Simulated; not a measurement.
# InTe: energy and stress against strain

This session takes InTe and sets out to see how energy and stress answer to the strain pattern (0, 0, 0, 1, 0, 0).

Program: an electronic-structure code. Level of theory: DFT PBE, scalar-relativistic, plane waves, PAW. These are calculated values, not measurements.

## 1. Starting point

Symmetry: Fm-3m, No. 225, cubic system. The conventional cell has a = 5.770 Å, b = 5.770 Å, c = 5.770 Å, α = 90.00°, β = 90.00°, γ = 90.00°. Around In (site symmetry m-3m) lie 6 Te at 2.88 Å. Around Te (site symmetry m-3m) lie 6 In at 2.88 Å.

Structure file:

```cif
data_structure
_symmetry_space_group_name_H-M 'Fm-3m'
_symmetry_Int_Tables_number 225
_cell_length_a 5.7700
_cell_length_b 5.7700
_cell_length_c 5.7700
_cell_angle_alpha 90.000
_cell_angle_beta 90.000
_cell_angle_gamma 90.000
_cell_volume 192.10
loop_
_atom_site_label
_atom_site_type_symbol
_atom_site_symmetry_multiplicity
_atom_site_Wyckoff_symbol
_atom_site_fract_x
_atom_site_fract_y
_atom_site_fract_z
_atom_site_occupancy
In1 In 4 a 0.00000 0.00000 0.00000 1
Te1 Te 4 b 0.50000 0.00000 0.00000 1
```

The cell is taken as given, not relaxed at this level.

## 2. Zero of energy

Reference values: F = -12577.7296 eV; pressure 19.39 GPa; largest force 0.000 eV/Å; gap on the mesh none (metal). It was computed beforehand with the settings of the runs below.

## 3. Next: energy and stress against strain

The cell is strained by ε times the Voigt pattern (0, 0, 0, 1, 0, 0) (xx, yy, zz, yz, xz, xy; engineering shear), with fractional coordinates fixed (clamped ions). The stress on the pattern is the sum of the stress components weighted by it, tension positive.

## 4. At ε = -0.0200

File input.yaml:

```yaml
crystal:
  lattice:
    - [0.0, 2.85615, 2.85615]
    - [2.885, -0.02885, 2.885]
    - [2.885, 2.885, -0.02885]
  atoms:
    - { symbol: In, position: [0.0, 0.0, 0.0] }
    - { symbol: Te, position: [0.5, 0.5, 0.5] }
basis:
  ecutwfc: 420
kpoints:
  mp_grid: { grid: [14, 14, 14] }
hamiltonian:
  xc: pbe
scf:
  occupations: { method: gaussian, width: 0.15 }
output:
  forces: true
  stress: true
  eigenvalues: true
```

Run with:

```sh
> dft run input.yaml --threads 1 --pin off --max-ram 1228MiB --backend cpu --events-out ev --progress --plain --runs-dir out
```

What it wrote, cut to the lines that bear on the results:

```text
Warning: RAYON_NUM_THREADS=1 ignored (pool sized by the plan → 1); use --threads N
[...]
Pseudopotentials: kind: paw
Pseudopotential: In, paw, valence charge 13, recommended cutoff 420 eV (normal), In.paw
Pseudopotential: Te, paw, valence charge 16, recommended cutoff 420 eV (normal), Te.paw
Functional definition: PBE
[...]
Crystal: 2 atoms, lattice volume = 48.020 Å³
Basis set: ecut = 420 eV, 941 PW (Γ), exchange–correlation on 54×60×60 points (8 copies of the dense FFT grid, shifted against one another)
Bands: 19, of which v1, the nominal top of the filled ones, is band 15 counted from 1 (14 counted from 0)
Symmetry: 8 space group operations
Space group: Immm (ITA 71), of the structure as read, at distance tolerance 3.6e-5 Å
k-points: 428 of 2744
[...]
SCF iter   1: F=—  HF=-12577.730135 eV  |F-HF|=—  |Δ(HF+E_count)|=         —  Δρ=1.51e-3  dr2=6.08e-4  ethr=1.77e-3  ⟨swp⟩=5.6  Hψ=39825  notcnv=0
[...]
SCF iter   7: F=-12577.728679 eV  HF=-12577.728679 eV  |F-HF|=2.60e-9  |Δ(HF+E_count)|=   5.15e-8  Δρ=3.58e-6  dr2=4.80e-9  ethr=3.45e-10  ⟨swp⟩=6.6  Hψ=38814  notcnv=0
[...]
SCF converged after 7 iterations
Free energy (F): -12577.728679 eV
[...]
E sigma→0 (E₀):  -12577.724872 eV
Entropy (-TS):   -0.007614 eV (-3.807 meV/atom)
Fermi energy:    13.359559 eV
[...]
--- Forces (eV/Å), atoms counted from 1 ---
  atom   1  In     0.00000000    -0.00000000     0.00000000
  atom   2  Te     0.00000000     0.00000000     0.00000000
[...]
--- Stress (GPa, compression-positive) ---
       19.362830       0.000000       0.000000
        0.000000      19.412566       0.088765
        0.000000       0.088765      19.412566
  P = ⅓ Tr σ = 19.3960 GPa (193.960 kbar)
--- Band table (eV; the first three rows and the last of 428) ---
  k-point 0: bands = ["-24.3048", "-24.3034", "-24.2971", "-24.2924", "-24.2903", "-1.8595", "-1.8590", "-1.8221", "-1.8202", "-1.8175", "-0.9414", "11.1049", "11.2176", "11.3386", "12.0912", "18.5005", "18.6575", "18.8058", "19.0402"]
[...]
```

It took 23 s on 1 thread of an Arm CPU, shared host; peak memory 0.57 GiB.

## 5. Point ε = 0.0150

Changes to input.yaml since step 4:

```diff
@@ -2,5 +2,5 @@
   lattice:
-    - [0.0, 2.85615, 2.85615]
-    - [2.885, -0.02885, 2.885]
-    - [2.885, 2.885, -0.02885]
+    - [0.0, 2.9066375, 2.9066375]
+    - [2.885, 0.0216375, 2.885]
+    - [2.885, 2.885, 0.0216375]
   atoms:
```

Run with:

```sh
> dft run input.yaml --threads 1 --pin off --max-ram 1228MiB --backend cpu --events-out ev --progress --plain --runs-dir out
```

What it wrote, cut to the lines that bear on the results:

```text
Warning: RAYON_NUM_THREADS=1 ignored (pool sized by the plan → 1); use --threads N
[...]
[... 4 set-up lines as earlier in the session ...]
[...]
Crystal: 2 atoms, lattice volume = 48.022 Å³
Basis set: ecut = 420 eV, 941 PW (Γ), exchange–correlation on 60×60×60 points (8 copies of the dense FFT grid, shifted against one another)
Bands: 19, of which v1, the nominal top of the filled ones, is band 15 counted from 1 (14 counted from 0)
[... 2 set-up lines as earlier in the session ...]
k-points: 428 of 2744
[...]
SCF iter   1: F=—  HF=-12577.730509 eV  |F-HF|=—  |Δ(HF+E_count)|=         —  Δρ=1.51e-3  dr2=6.11e-4  ethr=1.77e-3  ⟨swp⟩=5.6  Hψ=39872  notcnv=0
[...]
SCF iter   7: F=-12577.729054 eV  HF=-12577.729054 eV  |F-HF|=6.35e-10  |Δ(HF+E_count)|=   1.11e-8  Δρ=2.79e-6  dr2=3.24e-9  ethr=3.45e-10  ⟨swp⟩=6.6  Hψ=39128  notcnv=0
[...]
SCF converged after 7 iterations
Free energy (F): -12577.729054 eV
[...]
E sigma→0 (E₀):  -12577.725282 eV
Entropy (-TS):   -0.007544 eV (-3.772 meV/atom)
Fermi energy:    13.358950 eV
[...]
--- Forces (eV/Å), atoms counted from 1 ---
  atom   1  In     0.00000000     0.00000000     0.00000000
  atom   2  Te    -0.00000000    -0.00000000     0.00000000
[...]
--- Stress (GPa, compression-positive) ---
       19.374145       0.000000      -0.000000
        0.000000      19.403513      -0.072010
       -0.000000      -0.072010      19.403513
  P = ⅓ Tr σ = 19.3937 GPa (193.937 kbar)
--- Band table (eV; the first three rows and the last of 428) ---
  k-point 0: bands = ["-24.3055", "-24.3047", "-24.2974", "-24.2942", "-24.2924", "-1.8598", "-1.8595", "-1.8220", "-1.8204", "-1.8185", "-0.9422", "11.1324", "11.2177", "11.3077", "12.0927", "18.5369", "18.6539", "18.7659", "19.0413"]
[...]
```

Wall time 23 s (1 thread of an Arm CPU, shared host); peak memory 0.57 GiB.

## 6. Point ε = -0.0100

Changes to input.yaml since step 5:

```diff
@@ -2,5 +2,5 @@
   lattice:
-    - [0.0, 2.9066375, 2.9066375]
-    - [2.885, 0.0216375, 2.885]
-    - [2.885, 2.885, 0.0216375]
+    - [0.0, 2.870575, 2.870575]
+    - [2.885, -0.014425, 2.885]
+    - [2.885, 2.885, -0.014425]
   atoms:
```

Run with:

```sh
> dft run input.yaml --threads 1 --pin off --max-ram 1228MiB --backend cpu --events-out ev --progress --plain --runs-dir out
```

What it wrote, cut to the lines that bear on the results:

```text
Warning: RAYON_NUM_THREADS=1 ignored (pool sized by the plan → 1); use --threads N
[...]
[... 4 set-up lines as earlier in the session ...]
[...]
Crystal: 2 atoms, lattice volume = 48.024 Å³
Basis set: ecut = 420 eV, 941 PW (Γ), exchange–correlation on 60×60×60 points (8 copies of the dense FFT grid, shifted against one another)
Bands: 19, of which v1, the nominal top of the filled ones, is band 15 counted from 1 (14 counted from 0)
[... 2 set-up lines as earlier in the session ...]
k-points: 428 of 2744
[...]
SCF iter   1: F=—  HF=-12577.730770 eV  |F-HF|=—  |Δ(HF+E_count)|=         —  Δρ=1.51e-3  dr2=6.15e-4  ethr=1.77e-3  ⟨swp⟩=5.6  Hψ=39840  notcnv=0
[...]
SCF iter   7: F=-12577.729326 eV  HF=-12577.729326 eV  |F-HF|=2.66e-10  |Δ(HF+E_count)|=   2.71e-8  Δρ=2.63e-6  dr2=2.95e-9  ethr=3.45e-10  ⟨swp⟩=6.6  Hψ=39101  notcnv=0
[...]
SCF converged after 7 iterations
Free energy (F): -12577.729326 eV
[...]
E sigma→0 (E₀):  -12577.725586 eV
Entropy (-TS):   -0.007481 eV (-3.741 meV/atom)
Fermi energy:    13.358568 eV
[...]
--- Forces (eV/Å), atoms counted from 1 ---
  atom   1  In     0.00000000     0.00000000     0.00000000
  atom   2  Te     0.00000000     0.00000000    -0.00000000
[...]
--- Stress (GPa, compression-positive) ---
       19.382811       0.000000       0.000000
        0.000000      19.396325       0.050971
        0.000000       0.050971      19.396325
  P = ⅓ Tr σ = 19.3918 GPa (193.918 kbar)
--- Band table (eV; the first three rows and the last of 428) ---
  k-point 0: bands = ["-24.3060", "-24.3056", "-24.2974", "-24.2954", "-24.2941", "-1.8600", "-1.8598", "-1.8217", "-1.8206", "-1.8194", "-0.9428", "11.1605", "11.2178", "11.2773", "12.0939", "18.5739", "18.6513", "18.7266", "19.0421"]
[...]
```

Wall time 23 s (1 thread of an Arm CPU, shared host); peak memory 0.57 GiB.

## 7. At ε = 0.0050

Changes to input.yaml since step 6:

```diff
@@ -2,5 +2,5 @@
   lattice:
-    - [0.0, 2.870575, 2.870575]
-    - [2.885, -0.014425, 2.885]
-    - [2.885, 2.885, -0.014425]
+    - [0.0, 2.8922125, 2.8922125]
+    - [2.885, 0.0072125, 2.885]
+    - [2.885, 2.885, 0.0072125]
   atoms:
```

Run with:

```sh
> dft run input.yaml --threads 1 --pin off --max-ram 1228MiB --backend cpu --events-out ev --progress --plain --runs-dir out
```

What it wrote, cut to the lines that bear on the results:

```text
[...]
SCF converged after 7 iterations
Free energy (F): -12577.729496 eV
[...]
E sigma→0 (E₀):  -12577.725777 eV
Entropy (-TS):   -0.007437 eV (-3.719 meV/atom)
Fermi energy:    13.358363 eV
[...]
--- Forces (eV/Å), atoms counted from 1 ---
  atom   1  In     0.00000000     0.00000000    -0.00000000
  atom   2  Te    -0.00000000    -0.00000000     0.00000000
[...]
--- Stress (GPa, compression-positive) ---
       19.388262       0.000000      -0.000000
        0.000000      19.391721      -0.026444
       -0.000000      -0.026444      19.391721
  P = ⅓ Tr σ = 19.3906 GPa (193.906 kbar)
--- Band table (eV; the first three rows and the last of 428) ---
  k-point 0: bands = ["-24.3062", "-24.3061", "-24.2971", "-24.2962", "-24.2954", "-1.8601", "-1.8600", "-1.8213", "-1.8207", "-1.8202", "-0.9431", "11.1889", "11.2179", "11.2474", "12.0945", "18.6113", "18.6498", "18.6876", "19.0426"]
[...]
```

Run time: 23 s. Hardware: 1 thread of an Arm CPU, shared host; peak memory 0.57 GiB.

## 8. All points together

All points in order; energies are free energies above the reference cell:

```csv
ε,ΔE (meV/atom),stress on the pattern (GPa),pressure (GPa)
-0.0200,0.4,-0.09,19.4
-0.0100,0.1,-0.05,19.4
0.0000,0.0,0.00,19.4
0.0050,0.0,0.03,19.4
0.0150,0.3,0.07,19.4
```

## 9. What came out

```
                                                              quantity  value
slope of the stress at ε = 0, from the points at -0.0100, 0 and 0.0050  5 GPa
```

The slope of the stress at zero strain, 5 GPa, estimates C44 with clamped ions in this Cartesian frame; letting the atoms relax could not make it stiffer. The reference stands under 19.4 GPa, so this is no zero-stress constant. The undisturbed cell stays the lowest of the sampled points. The runs treat Te without spin-orbit coupling.
